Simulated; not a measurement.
**CuO (Tenorite) under changes of volume**

One of the cells (10.135 Å³/atom); the others are scaled copies at fixed shape and fractional positions:

```
Cu O
1.0
     2.34185   -1.71130    0.00000
     2.34185    1.71130    0.00000
    -0.85003    0.00000    5.05787
Cu O
2 2
Direct
  0.50000 0.00000 0.50000
  0.00000 0.50000 0.00000
  0.41840 0.58160 0.75000
  0.58160 0.41840 0.25000
```

* Program: an electronic-structure code
* Functional: PBEsol
* Potentials or basis: all-electron LAPW, scalar-relativistic
* Cutoff: 439 eV (chosen from the basis error)
* Basis error allowed: 0.001 eV/atom
* k mesh: 10 × 10 × 5
* Occupations: fermi-dirac, width 0.05 eV
* Spin: no spin polarisation

| volume (Å³/atom) | energy over the lowest point (meV/atom) | pressure (GPa) | largest force (eV/Å) |
| --- | --- | --- | --- |
| 9.527 | 12.95 | 9.7 | 0.150 |
| 9.730 | 3.71 | 5.1 | 0.226 |
| 9.932 | 0.00 | 0.9 | 0.295 |
| 10.135 | 1.23 | -2.7 | 0.358 |
| 10.338 | ? | ? | ? |
| 10.540 | 16.39 | -8.9 | 0.469 |
| 10.743 | 29.42 | -11.5 | 0.518 |

Q: What does the run at 10.338 Å³/atom give?

A: Energy over the lowest point 6.85 meV/atom; pressure -6.0 GPa; largest force 0.416 eV/Å.

Worked out: A Birch-Murnaghan fit of order 3 (a polynomial in V^(-2/3)) to the other rows has its minimum at 9.98 Å³/atom with B0 = V·E''(V) = 187 GPa and B' = 4.7 at fixed shape and positions, which overstates the stiffness. It gives 6.87 meV/atom at 10.338 Å³/atom, against the run's 6.85, and -dE/dV = -6.1 GPa, against -6.0.

Energies are extrapolated to zero smearing.

Caveats: the run has no spin polarisation.

Timing: 7 timed runs behind this (PBEsol single point; inputs of 4 atoms) took 39 to 45 s of wall time each (median 41 s), on 2 threads of Arm Neoverse V2. Launch command: `dft run input.yaml --threads 2 --pin off --max-ram 8192MiB --backend cpu --events-out ev --progress --plain --runs-dir out`. The hosts were shared, and the program was a development build.
